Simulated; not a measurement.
**Run, Cu₃SbS₄**

input.yaml

```yaml
crystal:
  lattice:
    - [-2.71482644, 2.71482644, 5.42158655]
    - [2.71482644, -2.71482644, 5.42158655]
    - [2.71482644, 2.71482644, -5.42158655]
  atoms:
    - { symbol: Cu, position: [0.5, 0.5, 0.0], spin: 1, spin_axis: [0.40865, 0.40865, -0.81609] }
    - { symbol: Cu, position: [0.75, 0.25, 0.5], spin: 1, spin_axis: [0.40865, 0.40865, -0.81609] }
    - { symbol: Cu, position: [0.25, 0.75, 0.5], spin: 1, spin_axis: [0.40865, 0.40865, -0.81609] }
    - { symbol: Sb, position: [0.0, 0.0, 0.0] }
    - { symbol: S, position: [0.387, 0.387, 0.51] }
    - { symbol: S, position: [0.613, 0.123, 0.0] }
    - { symbol: S, position: [0.877, 0.877, 0.49] }
    - { symbol: S, position: [0.123, 0.613, 0.0] }
kpoints:
  mp_grid: { grid: [4, 4, 5], shift: [0.5, 0.5, 0.5] }
  band_path:
    path:
      - [0.0, 0.0, 0.0]
      - [0.0, 0.0, 0.5]
      - [0.25, 0.25, 0.25]
      - [0.0, 0.5, 0.0]
      - [0.0, 0.0, 0.0]
      - [0.5, 0.5, -0.5]
      - [0.31268612, 0.68731388, -0.31268612]
    npoints: 8
magnetization:
  noncollinear: true
  spin_orbit: true
scf:
  occupations: { method: fermi_dirac, width: 0.0443 }
  lower_state_search: "off"
  max_iter: 200
hamiltonian:
  pseudopotentials: { kind: paw_fr }
  xc: pbe
  hubbard:
    projectors: all-electron-ortho-atomic
    sites: [{ species: Cu, l: d, u_eff: 2.11 }]
basis:
  ecutwfc: 420
  fft_grid_basis: typed
output:
  forces: true
  stress: true
  eigenvalues: true
  bader: true
  populations: true
  elf: true
  write_potential: true
  volumetric_format: npy
  dos:
    e_range: [-12, 8]
    de: 0.05
    projected: { site_lists: { Cu: [Cu], S: [S], Sb: [Sb] } }
    method: { smearing: { sigma: 0.1, scheme: gaussian } }
checkpoint:
  read: saved_state
```

The run starts from an earlier solution of this cell. The state carries no moments; the state need not be the lowest.

Parts of the output:

```
SCF iter   1: F=—  Δρ=8.06e-3  dr2=9.06e-4  dr2_m=3.58e-2  |M|=2.18e-4 ∫|m|=2.80e-2 μB mc-row=5.1e-4 uncertified=8
SCF iter   2: F=—  Δρ=5.66e-3  dr2=3.53e-4  dr2_m=1.76e-2  |M|=1.20e-4 ∫|m|=2.17e-2 μB mc-row=1.5e-4
SCF iter   3: F=—  Δρ=3.97e-3  dr2=8.49e-5  dr2_m=8.69e-3  |M|=2.37e-5 ∫|m|=1.58e-2 μB mc-row=0.0e0  defer=1
SCF iter   4: F=—  Δρ=2.79e-3  dr2=3.40e-5  dr2_m=4.29e-3  |M|=1.83e-5 ∫|m|=1.12e-2 μB mc-row=0.0e0 uncertified=1
SCF iter   5: F=—  Δρ=1.96e-3  dr2=1.65e-5  dr2_m=2.12e-3  |M|=1.88e-5 ∫|m|=8.25e-3 μB mc-row=0.0e0
SCF iter   6: F=—  Δρ=1.38e-3  dr2=3.59e-6  dr2_m=1.05e-3  |M|=1.49e-5 ∫|m|=6.07e-3 μB mc-row=0.0e0
SCF iter   7: F=—  Δρ=9.69e-4  dr2=3.60e-6  dr2_m=5.17e-4  |M|=1.01e-5 ∫|m|=4.51e-3 μB mc-row=0.0e0  defer=10
SCF iter   8: F=—  Δρ=6.81e-4  dr2=1.80e-6  dr2_m=2.55e-4  |M|=6.75e-6 ∫|m|=3.35e-3 μB mc-row=0.0e0  defer=10
SCF iter   9: F=—  Δρ=1.02e-4  dr2=1.04e-5  dr2_m=7.80e-8  |M|=7.94e-7 ∫|m|=3.91e-4 μB mc-row=0.0e0  defer=10
SCF iter  10: F=—  Δρ=2.15e-5  dr2=5.71e-7  dr2_m=6.85e-8  |M|=6.22e-7 ∫|m|=3.52e-4 μB mc-row=0.0e0  defer=10
SCF iter  11: F=—  Δρ=7.38e-6  dr2=1.07e-7  dr2_m=1.16e-8  |M|=3.20e-7 ∫|m|=1.63e-4 μB mc-row=0.0e0  defer=10
SCF iter  12: F=—  Δρ=1.09e-5  dr2=1.27e-7  dr2_m=1.32e-10  |M|=1.79e-8 ∫|m|=1.86e-5 μB mc-row=0.0e0
SCF iter  13: F=-29972.9004 eV  Δρ=2.79e-6  dr2=1.49e-8  dr2_m=2.06e-10  |M|=4.80e-9 ∫|m|=1.32e-5 μB mc-row=0.0e0
SCF iter  14: F=-29972.9004 eV  Δρ=1.27e-6  dr2=2.21e-9  dr2_m=9.80e-12  |M|=1.47e-8 ∫|m|=4.54e-6 μB mc-row=0.0e0
Magnetization: |M| = 0.0000 μB,  M = ( 0.0000,  0.0000, +0.0000) μB
Absolute magnetization: 0.0000 μB (∫|m|, with the PAW one-centre terms)
  site 0: m = ( 0.0000,  0.0000, +0.0000) μB, |m| = 0.0000 μB  (R = 0.98 Å)
  site 1: m = ( 0.0000,  0.0000, +0.0000) μB, |m| = 0.0000 μB  (R = 0.95 Å)
  site 2: m = ( 0.0000,  0.0000, +0.0000) μB, |m| = 0.0000 μB  (R = 0.95 Å)
  site 3: m = ( 0.0000,  0.0000, +0.0000) μB, |m| = 0.0000 μB  (R = 1.00 Å)
  site 4: m = (+0.0000, +0.0000,  0.0000) μB, |m| = 0.0000 μB  (R = 0.95 Å)
  site 5: m = (+0.0000, +0.0000,  0.0000) μB, |m| = 0.0000 μB  (R = 0.95 Å)
  site 6: m = ( 0.0000,  0.0000, +0.0000) μB, |m| = 0.0000 μB  (R = 0.95 Å)
  site 7: m = (+0.0000, +0.0000,  0.0000) μB, |m| = 0.0000 μB  (R = 0.95 Å)
Free energy (F): -29972.9004 eV
Harris-Foulkes:  -29972.9004 eV  (|F-HF|=5.17e-10)
Internal energy: -29972.8991 eV  (E = F + TS)
E sigma→0 (E₀):  -29972.8998 eV
Entropy (-TS):   -0.0013 eV (-0.163 meV/atom)
Fermi energy:    8.2554 eV
--- Per-component energies (eV) ---
  E_band       = -1707.3887
  E_kinetic    = 1533.9298
  E_local      = -19215.1103  (includes V_loc(G=0)·N_el)
  E_nonlocal   = 1674.4405
  E_hartree    = 8515.5864
  E_xc         = -790.9799
  E_vxc        = -786.6329  (∫ρ·V_xc dr)
  E_hubbard    = 0.5938  (on-site DFT+U / exact-exchange correction)
  E_vhub       = -29.8550  (the Hubbard potential's part of the band-sum identity)
  E_paw        = -11993.5947  (= ΣΔE_a)
  E_vpaw       = -1915.3390  (= ΣTr[D̂ρ^β])
  E_aug_tail   = 0.0008  (compensation charges beyond the density's cutoff)
  E_ewald      = -9697.7654
  E_smearing   = -0.0013  (= −TS)
--- Stress (GPa, compression-positive) ---
        0.5455       0.0009       0.0078
        0.0009       0.5455       0.0078
        0.0078       0.0078       0.2949
  P = ⅓ Tr σ = 0.4619 GPa (4.619 kbar)
--- Löwdin populations: 8 sites ---
  site symbol       q [e]
     0     Cu     18.4254
     1     Cu     18.4060
     2     Cu     18.4060
     3     Sb     13.9543
     4      S      6.5352
     5      S      6.5349
     6      S      6.5350
     7      S      6.5349
  spilling = 0.0070 (of n_electrons = 96.0000)
```

Origin: a database entry at a rescaled volume. Caveats: the SCF threshold is loose for a stress; the k mesh is coarse if the cell is a metal.

Run time: the run behind this (8 atoms in its input) took 3 min (wall time) on 4 threads (processor not recorded). The program was a development build.
